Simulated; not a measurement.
Runs of the program on Mo2C. The structure is trigonal, space group P-3m1 (No. 164). The conventional cell has a = 3.056 Å, b = 3.056 Å, c = 4.639 Å, α = 90.00°, β = 90.00°, γ = 120.00°. Around Mo (site symmetry 3m) lie 3 C at 2.11 Å. C (site symmetry -3m) is surrounded by 6 Mo at 2.11 Å. The cell comes from a database or a generator and needn't be the stable form of this composition.

| level | cutoff (eV) | gap on the mesh (eV) | pressure (GPa) | relaxed volume (Å³/atom) |
| --- | --- | --- | --- | --- |
| revPBE | 420 | none | 0.0 | (a) |
| BLYP | 420 | none | 0.0 | 13.09 |
| r2SCAN | 500 | none | 0.0 | (b) |
| RPBE | 420 | none | 0.0 | 12.75 |
| LDA | 420 | none | 0.0 | 12.06 |
| PBEsol | 420 | none | 0.0 | 12.26 |
| PBE | 420 | none | 0.0 | 12.59 |

Alike in all rows: task relaxation of cell and atoms; potentials or basis built-in PAW; no spin polarisation; cell relaxed; k mesh 10 × 10 × 6; smearing fermi-dirac 0.05 eV.

Q: Fill in the values left out.

A: (a) 12.70; (b) 12.48.

Caveats: the plane-wave basis is chosen anew once the cell has moved, so the energies of steps on either side of that aren't comparable; the PAW data sets come from PBE, with cores solved anew for the run's functional, which leaves a small shift of forces and pressure (some runs).

A k mesh can miss the band edges, and the runs leave out spin-orbit coupling on Mo.

A gap of «none» marks a metal or a gap under the smearing width.

Wall-clock times with 3 atoms in the input: revPBE cell relaxation, 4.8 s; PBE cell relaxation, 4.9 s; PBEsol cell relaxation, 4.9 s; RPBE cell relaxation, 5.2 s; BLYP cell relaxation, 6.9 s; LDA cell relaxation, 7.9 s; r2SCAN cell relaxation, 9.2 s. They ran on 2 threads of Intel Xeon 6975P-C (Granite Rapids). Each time covers all that its run computed. The hosts were shared with other jobs. The program was a development build.
